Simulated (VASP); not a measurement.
Write the native input for VASP 6.6.1 that does the following.

```yaml
Task: single point
Functional: PBE
Potentials_or_basis: VASP PAW PBE potentials, release 64 (Ag, Pd)
Cutoff: 520 eV
k_mesh: 9 × 9 × 9
Occupations: fermi-dirac, width 0.05 eV
Spin: no spin polarisation
Dipole_correction: no
Further_INCAR_settings: ALGO = Normal; EDIFF = 1e-06; NBANDS = 18
```

The structure of AgPd lies in POSCAR:

```
AgPd
1.0
    1.4119428200      0.8151855600      4.6343553300
   -1.4119428200      0.8151855600      4.6343553300
    0.0000000000     -1.6303711300      4.6343553300
Ag Pd
1 1
Direct
    0.0000000000      0.0000000000      0.0000000000
    0.5000000000      0.5000000000      0.5000000000
```

The cell comes from a database or a generator and needn't be the stable form of this composition.

One way to write it, as run:

INCAR

```
SYSTEM = AgPd
ALGO     = Normal         ! electronic algorithm
EDIFF    = 1E-6           ! SCF threshold, eV
ENCUT    = 520            ! plane-wave cutoff, eV
GGA      = PE             ! functional
ISIF     = 2              ! what is computed and relaxed
ISMEAR   = -1             ! smearing method
LASPH    = .TRUE.         ! aspherical terms in the spheres
LCHARG   = .FALSE.        ! write CHGCAR
LREAL    = .FALSE.        ! projectors in reciprocal space
LWAVE    = .FALSE.        ! write WAVECAR
NBANDS   = 18             ! bands
NELM     = 100            ! most SCF steps
PREC     = Accurate       ! precision mode
SIGMA    = 0.05           ! smearing width, eV
```

KPOINTS

```
k-points
0
G
  9 9 9
  0 0 0
```

Potentials or basis: VASP PAW PBE potentials, release 64 (Ag, Pd).

Command:

```console
$ cat potpaw_PBE.64/Ag/POTCAR potpaw_PBE.64/Pd/POTCAR > POTCAR
$ mpirun -np 1 vasp_std > vasp.out
```

Results of the run:

| Quantity | Value |
| --- | --- |
| Pressure | 3.1 GPa |
| Band gap on the k mesh | none (metal or under the smearing width) |

Wall time 52 s on 1 thread of Intel(R) Xeon(R) 6975P-C (Granite Rapids) (shared host), peak memory 0.27 GiB.
